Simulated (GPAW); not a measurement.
Runs of GPAW 26.7.0 on BiClO. It takes space group P4/nmm (No. 129, tetragonal). Conventional cell: a = 3.886 Å, b = 3.886 Å, c = 7.349 Å, α = 90.00°, β = 90.00°, γ = 90.00°. Bi (site symmetry 4mm) has 4 O at 2.31 Å as nearest neighbours. Cl (site symmetry 4mm) is surrounded by 5 Bi at 3.06 to 3.50 Å and 4 O at 3.24 Å and 4 Cl at 3.50 Å. O (site symmetry -4m2) is surrounded by 4 Bi at 2.31 Å. 

| task | level | potentials or basis | cell | k mesh | cutoff (eV) | band path | band points | convergence | supercell | supercell k mesh | gap on the mesh (eV) | pressure (GPa) | largest force (eV/Å) |
| --- | --- | --- | --- | --- | --- | --- | --- | --- | --- | --- | --- | --- | --- |
| band structure | LDA | the program's PAW data sets (release 1.2.1) made for this functional, pw | as given | 5 × 5 × 3 | 800 | GXMGZRAZ,XR,MA | 100 | - | - | - | (a) | -3.5 | 0.16 |
| single point | TB-mBJ | GPAW PAW data sets for LDA (gpaw-data 1.2.1), pw | as given | 6 × 6 × 4 | 800 | - | - | - | - | - | 3.60 | - | - |
| phonons | PBE | GPAW PAW data sets (gpaw-data 1.2.1), pw | relaxed | 5 × 5 × 3 | 680 | - | - | density=1e-06 eigenstates=1e-09 | 1 × 1 × 1 | 5 × 5 × 3 | (b) | 0.0 | - |
| band structure | PBEsol | PAW data sets generated in the run's folder for this functional, pw | as given | 5 × 5 × 3 | 800 | GXMGZRAZ,XR,MA | 100 | - | - | - | 2.60 | -0.5 | 0.09 |
| single point | PBEsol | PAW data sets generated in the run's folder for this functional, pw | as given | 7 × 7 × 4 | 800 | - | - | - | - | - | 2.48 | -0.5 | 0.09 |

Alike in all rows: no spin polarisation; smearing fermi-dirac 0.05 eV.

Problem. Estimate the missing entries.

Solution. (a) 2.57; (b) 2.63.

Caveats: spin-orbit coupling is left out, which as a rule narrows the gap of such compounds by several tenths of an eV; the mesh misses the band edges, which the band path finds closer together (some runs); an odd mesh through Γ misses points on the zone boundary, where band edges often lie (some runs); a model potential gives levels but no total energy (some runs); the PAW data sets were made with another functional, which shifts forces and pressure a little (some runs); the cutoff is short for stress and forces, so pressures can be off by a GPa or more (some runs); the LO-TO splitting is left out (some runs).

A k mesh can miss the band edges, and the runs leave out spin-orbit coupling on Bi.

Wall times: PBEsol single point (6 atoms), 2.8 min; LDA band structure (6 atoms), 7.3 min; PBEsol band structure (6 atoms), 7.4 min; TB-mBJ single point (6 atoms), 23 min; PBE phonon run, 27 min. They ran on one thread of various AMD EPYC, Arm Neoverse and Intel Xeon processors. Each time covers all that its run computed. The hosts were shared with other jobs.
